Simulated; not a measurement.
Runs of the program on MnBr2. It takes space group P-3m1 (No. 164, trigonal). The conventional cell has a = 3.820 Å, b = 3.820 Å, c = 6.190 Å, α = 90.00°, β = 90.00°, γ = 120.00°. Br (site symmetry 3m) is surrounded by 3 Mn at 2.69 Å. Around Mn (site symmetry -3m) lie 6 Br at 2.69 Å.

```tsv
task	level	k mesh	cutoff (eV)	smearing	points for each segment of the path	gap on the mesh (eV)	pressure (GPa)	moment (μB)	V0 of scaled cells (Å³/atom)	B0 (GPa)	largest force (eV/Å)
band structure	PBE0	6 × 6 × 4	420	fermi-dirac 0.05 eV	4	4.66	-	5.00	-	-	0.23
band structure	HSE06	6 × 6 × 4	420	fermi-dirac 0.05 eV	4	3.91	-	5.00	-	-	0.24
band structure	LDA	8 × 8 × 5	420	fermi-dirac 0.05 eV	14	1.10	(a)	5.00	-	-	0.55
single point	PBEsol	8 × 8 × 5	420	gaussian 0.1 eV	-	1.36	-1.4	5.00	-	-	0.40
band structure	r2SCAN	8 × 8 × 5	500	fermi-dirac 0.05 eV	14	2.52	0.6	5.00	-	-	0.24
equation of state	r2SCAN	8 × 8 × 5	500	fermi-dirac 0.05 eV	-	-	-	-	26.40	(b)	-
equation of state	PBEsol	8 × 8 × 5	420	fermi-dirac 0.05 eV	-	-	-	-	25.25	(c)	-
```

Alike in all rows: potentials or basis built-in PAW; spin collinear, ferromagnetic start; cell as given.

Problem. Estimate the missing entries.

Solution. (a) -3.5; (b) 46; (c) 47.

Caveats: the cell's inner coordinates are idealised or old, which leaves forces on the atoms; the PAW data sets come from PBE, with cores solved anew for the run's functional, which leaves a small shift of forces and pressure; the magnetic or orbital state may not be the lowest (some runs); this functional lacks dispersion, which binds the layers, so the pressure and a relaxed spacing across them are unreliable (some runs); the cell was scaled at fixed shape and fractional positions, which overstates the stiffness of a crystal with free parameters, most of all of layers and chains (some runs); odd divisions of the mesh miss points on the zone boundary, where band edges often lie, so the gap on the mesh can be too wide (some runs).

A k mesh can miss the band edges, and the runs leave out spin-orbit coupling on Br.

Not every run made on this cell is shown here.

Wall-clock times with 3 atoms in the input: PBEsol single point, 9.8 s on 2 threads; LDA band structure, 23 s on one thread; r2SCAN equation of state, 41 s on 2 threads; r2SCAN band structure, 51 s on 2 threads; PBEsol equation of state, 58 s on 2 threads; PBE0 band structure, 86 s on one NVIDIA H100 GPU, with 2 threads; HSE06 band structure, 1.8 min on one NVIDIA H100 GPU, with 2 threads. They ran on 1 to 2 threads of various AMD EPYC, Arm Neoverse and Intel Xeon processors, plus one NVIDIA H100 GPU for 2 of the runs. This isn't a like-for-like benchmark. The hosts were shared, and the program was a development build.
